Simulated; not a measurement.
Input and command of a calculation (plane waves; scalar-relativistic PAW potentials unless the input names others):

```yaml
crystal:
  lattice:
    - [3.7050078537, -2.6967815657, 0.0]
    - [3.7050078537, 2.6967815657, 0.0]
    - [0.0, 0.0, 6.4418532134]
  atoms:
    - { symbol: Pd, position: [0.9580385011, 0.653019546, 0.75] }
    - { symbol: Pd, position: [0.346980454, 0.0419614989, 0.75] }
    - { symbol: Pd, position: [0.5, 0.5, 0.0] }
    - { symbol: Pd, position: [0.5, 0.5, 0.5] }
    - { symbol: Pd, position: [0.653019546, 0.9580385011, 0.25] }
    - { symbol: Pd, position: [0.0419614989, 0.346980454, 0.25] }
    - { symbol: S, position: [0.1927216674, 0.8072783326, 0.25] }
    - { symbol: S, position: [0.8072783326, 0.1927216674, 0.75] }
basis:
  ecutwfc: 420
kpoints:
  mp_grid: { grid: [10, 10, 6] }
hamiltonian:
  xc: pbe
scf:
  occupations: { method: fermi_dirac, width: 0.3 }
  n_extra_bands: 0
  max_iter: 60
output:
  forces: true
  eigenvalues: true
  stress: true
```

```bash
dft run input.yaml --threads 1 --pin off --max-ram 2560MiB --backend cpu --events-out ev --progress --plain --runs-dir out
```

Will this input run?

The program refuses it, because of too few bands (scf.n_extra_bands: not typed → 0). Also changed, but not at fault: scf.occupations: {"method": "gaussian", "width": 0.1} → {"method": "fermi_dirac", "width": 0.3}. With the sound run's settings it is accepted.

Abridged log:
```
Error: inconsistent input (scf.n_extra_bands, scf.occupations.method): n_bands = 60 leaves no empty band above the 60 bands per channel that the deck's 120 electrons occupy, and the occupations search for the Fermi level (a smearing at a finite width, or tetrahedra): a level found among occupied bands alone can fill a metal as an insulator; raise scf.n_extra_bands until at least 61 bands are solved (omitted, it auto-derives to 77) (see scf.n_extra_bands in the input reference)
```